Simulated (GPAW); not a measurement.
Input of a GPAW 26.7.0 run:

The input run.py:

```python
import spglib
from ase import Atoms
from ase.calculators.mixing import SumCalculator
from ase.eos import EquationOfState
from ase.io import Trajectory, read
from ase.units import GPa
from dftd3.ase import DFTD3
from gpaw import GPAW, PW

atoms = read('PbSe.cif')
cell, positions, numbers = spglib.find_primitive(
    (atoms.cell[:], atoms.get_scaled_positions(), atoms.numbers), symprec=1e-4)
atoms = Atoms(numbers, cell=cell, scaled_positions=positions, pbc=True)

traj = Trajectory('eos.traj', 'w')
volumes, energies = [], []
for x in [0.94, 0.96, 0.98, 1.0, 1.02, 1.04, 1.06]:
    a = atoms.copy()
    a.set_cell(atoms.cell * x**(1 / 3), scale_atoms=True)
    calc = GPAW(mode=PW(600),
                xc='MGGA_X_R2SCAN+MGGA_C_R2SCAN',
                kpts={'size': (6, 6, 6), 'gamma': True},
                occupations={'name': 'fermi-dirac', 'width': 0.05},
                nbands=19,
                convergence={'density': 1e-05, 'energy': 1e-05},
                maxiter=150,
                txt=f'eos-{x:.2f}.txt')
    a.calc = SumCalculator([calc, DFTD3(method='r2scan', damping='d3bj')])
    energies.append(a.get_potential_energy())
    volumes.append(a.get_volume())
    p = -a.get_stress()[:3].mean() / GPa
    calc.write(f'eos-{x:.2f}.gpw')
    traj.write(a)
    print(f'{x:.2f} {volumes[-1]:10.4f} A^3 {energies[-1]:14.6f} eV {p:9.3f} GPa', flush=True)

v0, e0, B = EquationOfState(volumes, energies, eos='birchmurnaghan').fit()
print(f'V0 = {v0:.4f} A^3, E0 = {e0:.6f} eV, B0 = {B / GPa:.2f} GPa')
```

File PbSe.cif:

```cif
data_PbSe
_cell_length_a 6.12130000
_cell_length_b 6.12130000
_cell_length_c 6.12130000
_cell_angle_alpha 90.00000000
_cell_angle_beta 90.00000000
_cell_angle_gamma 90.00000000
_space_group_name_H-M_alt 'Fm-3m'
_space_group_name_Hall '-F 4 2 3'
_space_group_IT_number 225
loop_
_space_group_symop_operation_xyz
'x,y,z'
'-x,-y,-z'
'-y,x,z'
'y,-x,-z'
'-x,-y,z'
'x,y,-z'
'y,-x,z'
'-y,x,-z'
'x,-y,-z'
'-x,y,z'
'-y,-x,-z'
'y,x,z'
'-x,y,-z'
'x,-y,z'
'y,x,-z'
'-y,-x,z'
'z,x,y'
'-z,-x,-y'
'z,-y,x'
'-z,y,-x'
'z,-x,-y'
'-z,x,y'
'z,y,-x'
'-z,-y,x'
'-z,x,-y'
'z,-x,y'
'-z,-y,-x'
'z,y,x'
'-z,-x,y'
'z,x,-y'
'-z,y,x'
'z,-y,-x'
'y,z,x'
'-y,-z,-x'
'x,z,-y'
'-x,-z,y'
'-y,z,-x'
'y,-z,x'
'-x,z,y'
'x,-z,-y'
'-y,-z,x'
'y,z,-x'
'-x,-z,-y'
'x,z,y'
'y,-z,-x'
'-y,z,x'
'x,-z,y'
'-x,z,-y'
'x,y+1/2,z+1/2'
'-x,-y+1/2,-z+1/2'
'-y,x+1/2,z+1/2'
'y,-x+1/2,-z+1/2'
'-x,-y+1/2,z+1/2'
'x,y+1/2,-z+1/2'
'y,-x+1/2,z+1/2'
'-y,x+1/2,-z+1/2'
'x,-y+1/2,-z+1/2'
'-x,y+1/2,z+1/2'
'-y,-x+1/2,-z+1/2'
[... 41 lines left out ...]
'-x+1/2,-y,z+1/2'
'x+1/2,y,-z+1/2'
'y+1/2,-x,z+1/2'
'-y+1/2,x,-z+1/2'
'x+1/2,-y,-z+1/2'
'-x+1/2,y,z+1/2'
'-y+1/2,-x,-z+1/2'
'y+1/2,x,z+1/2'
'-x+1/2,y,-z+1/2'
'x+1/2,-y,z+1/2'
'y+1/2,x,-z+1/2'
'-y+1/2,-x,z+1/2'
'z+1/2,x,y+1/2'
'-z+1/2,-x,-y+1/2'
'z+1/2,-y,x+1/2'
'-z+1/2,y,-x+1/2'
'z+1/2,-x,-y+1/2'
'-z+1/2,x,y+1/2'
'z+1/2,y,-x+1/2'
'-z+1/2,-y,x+1/2'
'-z+1/2,x,-y+1/2'
'z+1/2,-x,y+1/2'
'-z+1/2,-y,-x+1/2'
'z+1/2,y,x+1/2'
'-z+1/2,-x,y+1/2'
'z+1/2,x,-y+1/2'
'-z+1/2,y,x+1/2'
'z+1/2,-y,-x+1/2'
'y+1/2,z,x+1/2'
'-y+1/2,-z,-x+1/2'
'x+1/2,z,-y+1/2'
'-x+1/2,-z,y+1/2'
'-y+1/2,z,-x+1/2'
'y+1/2,-z,x+1/2'
'-x+1/2,z,y+1/2'
'x+1/2,-z,-y+1/2'
'-y+1/2,-z,x+1/2'
'y+1/2,z,-x+1/2'
'-x+1/2,-z,-y+1/2'
'x+1/2,z,y+1/2'
'y+1/2,-z,-x+1/2'
'-y+1/2,z,x+1/2'
'x+1/2,-z,y+1/2'
'-x+1/2,z,-y+1/2'
'x+1/2,y+1/2,z'
'-x+1/2,-y+1/2,-z'
'-y+1/2,x+1/2,z'
'y+1/2,-x+1/2,-z'
'-x+1/2,-y+1/2,z'
'x+1/2,y+1/2,-z'
'y+1/2,-x+1/2,z'
'-y+1/2,x+1/2,-z'
'x+1/2,-y+1/2,-z'
'-x+1/2,y+1/2,z'
'-y+1/2,-x+1/2,-z'
'y+1/2,x+1/2,z'
'-x+1/2,y+1/2,-z'
'x+1/2,-y+1/2,z'
'y+1/2,x+1/2,-z'
'-y+1/2,-x+1/2,z'
'z+1/2,x+1/2,y'
'-z+1/2,-x+1/2,-y'
'z+1/2,-y+1/2,x'
'-z+1/2,y+1/2,-x'
'z+1/2,-x+1/2,-y'
'-z+1/2,x+1/2,y'
'z+1/2,y+1/2,-x'
'-z+1/2,-y+1/2,x'
'-z+1/2,x+1/2,-y'
'z+1/2,-x+1/2,y'
'-z+1/2,-y+1/2,-x'
'z+1/2,y+1/2,x'
'-z+1/2,-x+1/2,y'
'z+1/2,x+1/2,-y'
'-z+1/2,y+1/2,x'
'z+1/2,-y+1/2,-x'
'y+1/2,z+1/2,x'
'-y+1/2,-z+1/2,-x'
'x+1/2,z+1/2,-y'
'-x+1/2,-z+1/2,y'
'-y+1/2,z+1/2,-x'
'y+1/2,-z+1/2,x'
'-x+1/2,z+1/2,y'
'x+1/2,-z+1/2,-y'
'-y+1/2,-z+1/2,x'
'y+1/2,z+1/2,-x'
'-x+1/2,-z+1/2,-y'
'x+1/2,z+1/2,y'
'y+1/2,-z+1/2,-x'
'-y+1/2,z+1/2,x'
'x+1/2,-z+1/2,y'
'-x+1/2,z+1/2,-y'
loop_
_atom_site_label
_atom_site_type_symbol
_atom_site_symmetry_multiplicity
_atom_site_Wyckoff_symbol
_atom_site_fract_x
_atom_site_fract_y
_atom_site_fract_z
_atom_site_occupancy
Pb1 Pb 4 a 0.0000000000 0.0000000000 0.0000000000 1
Se1 Se 4 b 0.5000000000 0.0000000000 0.0000000000 1
```

Potentials or basis: GPAW PAW data sets (gpaw-data 1.2.1), pw.

Run with:

```bash
$ OMP_NUM_THREADS=1 python run.py
```

(1) What does it give for the bulk modulus?

(2) What does it give for the equilibrium volume?

## Answers

(1) 54 GPa (rough).

(2) 28.85 Å³/atom (rough: see the caveat).

Caveat: the PAW data sets were made with another functional, which shifts forces and pressure a little.

Run time: the r2SCAN+D3(BJ) equation of state behind this (2 atoms in its input) needed 5.8 min of wall time on one thread of Arm Neoverse V1. The host was shared with other jobs, which can slow a run.
